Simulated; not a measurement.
Level of theory: DFT PBE, scalar-relativistic, plane waves, PAW. All cells share a 420 eV cutoff and Γ-centred k meshes spaced about 0.3 Å⁻¹ or finer (0.25 for metals, 2π included). No spin polarisation in the final relaxations.

Temperature and zero-point effects are left out. All come from trial cells, and lower structures may exist.

**Question.** Which of these relaxed structures of TaC is the lowest in energy?
1.

```
CELL_PARAMETERS angstrom
3.05198 0.00000 0.00000
-1.52599 2.64309 0.00000
0.00000 0.00000 2.87795
ATOMIC_POSITIONS crystal
Ta 0.00000 0.00000 0.50000
C 0.66667 0.33333 0.00000
```

2.

```
CELL_PARAMETERS angstrom
3.70805 0.00000 0.00000
-1.85403 3.21127 0.00000
0.00000 0.00000 4.42285
ATOMIC_POSITIONS crystal
Ta 0.66667 0.33333 0.25000
Ta 0.33333 0.66667 0.75000
C 0.66667 0.33333 0.75000
C 0.33333 0.66667 0.25000
```

3.

```
CELL_PARAMETERS angstrom
0.00000 2.23791 2.23791
2.23791 0.00000 2.23791
2.23791 2.23791 0.00000
ATOMIC_POSITIONS crystal
Ta 0.50000 0.50000 0.50000
C 0.00000 0.00000 0.00000
```

**Answer.** 3. It has the rock salt type, space group Fm-3m (No. 225); the next, 2, with space group P6_3/mmc (No. 194), lies 168 meV/atom higher. Counting C atoms around Ta (those within 1.25 times the shortest such distance or 1.15 times the sum of covalent radii), the lowest has Ta 6 and the next has Ta 5.

These runs have no spin–orbit coupling, which can matter for Ta. A magnetic state wasn't ruled out in cells without spin, among them Fm-3m, P-6m2. With atoms moved at random, Fm-3m came back. Without a clear test, and held by symmetry: P6_3/mmc and P-6m2. The Fm-3m cell has the structure into which a cell as deposited in COD relaxes. Some structure types and database cells were kept out of the candidates from the start, so a known form may be missing.

Cost: 8 of the runs behind this (PBE cell relaxation; inputs of 2 to 4 atoms) needed 4.2 to 73 s of wall time each (median 17 s), on one thread of Arm Neoverse V1. Launch command: `dft run input.yaml --threads 1 --pin off --max-ram 2560MiB --backend cpu --events-out ev --progress --plain --runs-dir out`. The hosts were shared, so the times are rough. The program was a development build.
